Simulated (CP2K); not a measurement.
Runs of CP2K 2026.2 on Pd. Symmetry: Im-3m, No. 229, cubic system. The conventional cell has a = 3.145 Å, b = 3.145 Å, c = 3.145 Å, α = 90.00°, β = 90.00°, γ = 90.00°. Pd (site symmetry m-3m) has 8 Pd at 2.72 Å as nearest neighbours. This isn't the form of Pd at room conditions, which is fcc.

```csv
level,gap on the mesh (eV),pressure (GPa),relaxed volume (Å³/atom)
LDA,none,-0.1,14.42
PBEsol,none,0.0,14.82
PBE,none,0.0,(a)
PW91,none,0.0,15.58
```

Alike in all rows: task relaxation of cell and atoms; potentials or basis POTENTIAL_UZH Pd GTH-PBE-q18; TZVP-MOLOPT-PBE-GTH basis; no spin polarisation; cell relaxed; k mesh 9 × 9 × 9; smearing fermi-dirac 0.05 eV.

Fill in the values left out.

(a) 15.59.

Caveats: the basis of atomic orbitals isn't converged, which shifts pressures, moduli and gaps; the potentials were made for another functional, which shifts forces and pressure (some runs); the run breaks the cell's symmetry a little (some runs).

A k mesh can miss the band edges, and the runs leave out spin-orbit coupling on Pd.

A gap of «none» marks a metal or a gap under the smearing width.

Wall-clock times: PW91 cell relaxation, 2.2 min; PBE cell relaxation, 2.4 min; PBEsol cell relaxation, 4.1 min; LDA cell relaxation, 4.4 min. They ran on one thread of Arm Neoverse V2. Launch command: `OMP_NUM_THREADS=1 cp2k.psmp -i pd_vcrelax.inp -o pd_vcrelax.out`. Each time covers all that its run computed. The hosts were shared, so the times are rough.
